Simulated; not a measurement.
**CsAu: eigenvalues along the path**

```
Cs Au
1.0
     4.28285    0.00000    0.00000
     0.00000    4.28285    0.00000
     0.00000    0.00000    4.28285
Cs Au
1 1
Direct
  0.00000 0.00000 0.00000
  0.50000 0.50000 0.50000
```

Atom numbers follow the list: Cs1, Au2.

The cell is the one relaxed in the Materials Project (mp-2667), not relaxed further here; entries there can be hypothetical.

Spin–orbit coupling is left out, though it moves levels of the heavy atoms by tenths of an eV or more.

Method: DFT, LDA, all-electron LAPW, scalar-relativistic.

Settings: a Γ-centred 7×7×7 k mesh, Fermi–Dirac smearing of 0.02 eV, basis error target 1 meV/atom, no spin polarisation.

Path points, in fractions of the reciprocal vectors: Γ (0.000, 0.000, 0.000), X (0.000, 0.500, 0.000), M (0.500, 0.500, 0.000), R (0.500, 0.500, 0.500). Levels in eV from the valence-band top; bands 21 to 34, counted from the lowest band of the run. The gap is 0.91 eV, indirect from R (0.5, 0.5, 0.5) to X (0, 0.5, 0).

```
# k(1/Å) point b21 b22 b23 b24 b25 b26 b27 b28 b29 b30 b31 b32 b33 b34
0.000 Γ -21.35 -7.85 -7.85 -7.85 -3.02 -2.39 -2.39 -1.99 -1.99 -1.99 4.03 4.03 6.42 6.42
0.092 - -21.35 -7.89 -7.85 -7.85 -2.96 -2.39 -2.37 -1.99 -1.99 -1.99 4.02 4.03 6.20 6.28
0.183 - -21.35 -8.00 -7.85 -7.85 -2.80 -2.38 -2.33 -1.99 -1.99 -1.98 3.91 4.03 5.89 5.96
0.275 - -21.34 -8.14 -7.84 -7.84 -2.55 -2.36 -2.25 -1.98 -1.98 -1.98 3.54 4.02 5.58 5.58
0.367 - -21.33 -8.30 -7.83 -7.83 -2.34 -2.27 -2.13 -1.98 -1.98 -1.97 2.95 4.02 5.22 5.22
0.458 - -21.32 -8.45 -7.82 -7.82 -2.32 -2.14 -1.98 -1.98 -1.97 -1.80 2.29 4.02 4.92 4.92
0.550 - -21.31 -8.58 -7.81 -7.81 -2.31 -2.08 -1.97 -1.97 -1.96 -1.41 1.65 4.01 4.69 4.69
0.642 - -21.30 -8.65 -7.81 -7.81 -2.30 -2.04 -1.97 -1.97 -1.96 -1.04 1.14 4.01 4.54 4.54
0.734 X -21.30 -8.68 -7.81 -7.81 -2.29 -2.02 -1.97 -1.97 -1.96 -0.87 0.91 4.01 4.50 4.50
0.825 - -21.30 -8.67 -7.83 -7.80 -2.29 -2.02 -1.99 -1.98 -1.96 -0.88 0.99 4.07 4.45 4.54
0.917 - -21.30 -8.65 -7.91 -7.79 -2.28 -2.03 -2.01 -1.99 -1.99 -0.93 1.21 4.22 4.34 4.68
1.009 - -21.29 -8.61 -8.02 -7.78 -2.28 -2.09 -2.02 -2.02 -1.98 -0.99 1.55 4.17 4.46 4.90
1.100 - -21.28 -8.57 -8.14 -7.76 -2.31 -2.16 -2.06 -2.06 -1.93 -1.05 1.96 3.99 4.70 5.20
1.192 - -21.27 -8.52 -8.26 -7.74 -2.37 -2.22 -2.09 -2.09 -1.87 -1.09 2.41 3.81 4.85 5.58
1.284 - -21.26 -8.49 -8.36 -7.72 -2.42 -2.26 -2.12 -2.12 -1.81 -1.11 2.87 3.66 4.80 6.01
1.375 - -21.26 -8.46 -8.43 -7.71 -2.47 -2.29 -2.14 -2.14 -1.78 -1.10 3.30 3.55 4.58 6.47
1.467 M -21.26 -8.45 -8.45 -7.71 -2.48 -2.30 -2.15 -2.15 -1.77 -1.10 3.51 3.51 4.42 6.78
1.597 - -21.26 -8.44 -8.43 -7.71 -2.45 -2.28 -2.14 -2.13 -1.79 -1.11 3.18 3.55 4.69 6.30
1.726 - -21.27 -8.42 -8.37 -7.73 -2.39 -2.22 -2.12 -2.07 -1.85 -1.15 2.72 3.64 4.96 5.77
1.856 - -21.29 -8.37 -8.28 -7.76 -2.35 -2.17 -2.10 -2.01 -1.95 -1.29 2.53 3.76 4.97 5.42
1.986 - -21.30 -8.28 -8.17 -7.79 -2.33 -2.15 -2.07 -2.07 -1.96 -1.58 2.77 3.88 4.82 5.30
2.115 - -21.32 -8.15 -8.05 -7.82 -2.36 -2.24 -2.19 -2.04 -1.95 -1.88 3.35 3.96 4.71 5.42
2.245 - -21.34 -8.01 -7.95 -7.84 -2.61 -2.34 -2.29 -2.01 -1.97 -1.96 3.89 4.01 4.96 5.75
2.375 - -21.35 -7.90 -7.88 -7.85 -2.90 -2.38 -2.36 -1.99 -1.99 -1.98 4.02 4.02 5.80 6.17
2.504 Γ -21.35 -7.85 -7.85 -7.85 -3.02 -2.39 -2.39 -1.99 -1.99 -1.99 4.03 4.03 6.42 6.42
2.663 - -21.35 -7.91 -7.88 -7.88 -2.85 -2.36 -2.36 -1.99 -1.99 -1.97 4.03 4.03 5.52 6.30
2.822 - -21.33 -8.02 -7.94 -7.94 -2.46 -2.28 -2.28 -2.01 -2.01 -1.92 4.02 4.02 4.42 5.92
2.981 - -21.31 -8.14 -8.04 -8.04 -2.18 -2.18 -2.13 -2.02 -2.02 -1.78 3.87 3.87 3.87 5.59
3.140 - -21.28 -8.22 -8.14 -8.14 -2.12 -2.09 -2.09 -2.01 -2.01 -1.46 3.39 3.39 3.95 5.76
3.298 - -21.25 -8.27 -8.23 -8.23 -2.17 -2.04 -2.04 -1.94 -1.94 -1.15 2.75 2.75 4.15 6.36
3.457 - -21.23 -8.32 -8.31 -8.31 -2.13 -2.01 -2.01 -1.86 -1.86 -0.80 2.16 2.16 3.41 7.20
3.616 - -21.22 -8.36 -8.36 -8.36 -2.03 -1.98 -1.98 -1.79 -1.79 -0.35 1.75 1.75 2.25 8.16
3.775 R -21.21 -8.38 -8.38 -8.38 -1.97 -1.97 -1.97 -1.76 -1.76 0.00 1.61 1.61 1.61 8.83
3.905 - -21.21 -8.38 -8.36 -8.36 -2.00 -1.99 -1.97 -1.79 -1.77 -0.26 1.70 1.71 2.06 8.20
4.034 - -21.22 -8.40 -8.30 -8.30 -2.08 -2.04 -1.97 -1.87 -1.80 -0.63 1.96 1.98 3.02 7.28
4.164 - -21.24 -8.44 -8.21 -8.21 -2.16 -2.10 -1.98 -1.97 -1.84 -0.88 2.25 2.36 4.16 6.41
4.294 - -21.26 -8.49 -8.11 -8.10 -2.20 -2.13 -2.08 -1.98 -1.89 -1.00 2.26 2.86 5.27 5.62
4.423 - -21.27 -8.56 -7.99 -7.99 -2.18 -2.17 -2.11 -1.98 -1.94 -1.01 1.93 3.40 4.95 5.57
4.553 - -21.29 -8.62 -7.90 -7.89 -2.24 -2.10 -2.06 -1.98 -1.97 -0.97 1.46 3.92 4.44 5.11
4.683 - -21.30 -8.67 -7.83 -7.83 -2.28 -2.02 -2.01 -1.97 -1.97 -0.90 1.07 4.12 4.33 4.67
4.812 X -21.30 -8.68 -7.81 -7.81 -2.29 -2.02 -1.97 -1.97 -1.96 -0.87 0.91 4.01 4.50 4.50
5.850 R -21.21 -8.38 -8.38 -8.38 -1.97 -1.97 -1.97 -1.76 -1.76 0.00 1.61 1.61 1.61 8.83
5.941 - -21.21 -8.38 -8.38 -8.36 -1.98 -1.98 -1.98 -1.78 -1.76 -0.15 1.66 1.66 1.84 8.26
6.033 - -21.22 -8.39 -8.39 -8.29 -2.01 -2.00 -2.00 -1.84 -1.76 -0.43 1.82 1.82 2.40 7.38
6.125 - -21.22 -8.40 -8.40 -8.19 -2.05 -2.04 -2.04 -1.95 -1.76 -0.68 2.08 2.08 3.11 6.54
6.216 - -21.23 -8.41 -8.41 -8.06 -2.11 -2.10 -2.07 -2.07 -1.76 -0.87 2.40 2.40 3.91 5.81
6.308 - -21.24 -8.43 -8.43 -7.93 -2.25 -2.18 -2.10 -2.10 -1.76 -0.98 2.76 2.76 4.79 5.21
6.400 - -21.25 -8.44 -8.44 -7.82 -2.37 -2.24 -2.13 -2.13 -1.77 -1.05 3.12 3.12 4.78 5.71
6.491 - -21.25 -8.45 -8.45 -7.73 -2.46 -2.28 -2.14 -2.14 -1.77 -1.09 3.40 3.40 4.51 6.67
6.583 M -21.26 -8.45 -8.45 -7.71 -2.48 -2.30 -2.15 -2.15 -1.77 -1.10 3.51 3.51 4.42 6.78
```

The run behind this (2 atoms in its input) needed 13 s of wall time on one thread (processor not recorded). The program was a development build.
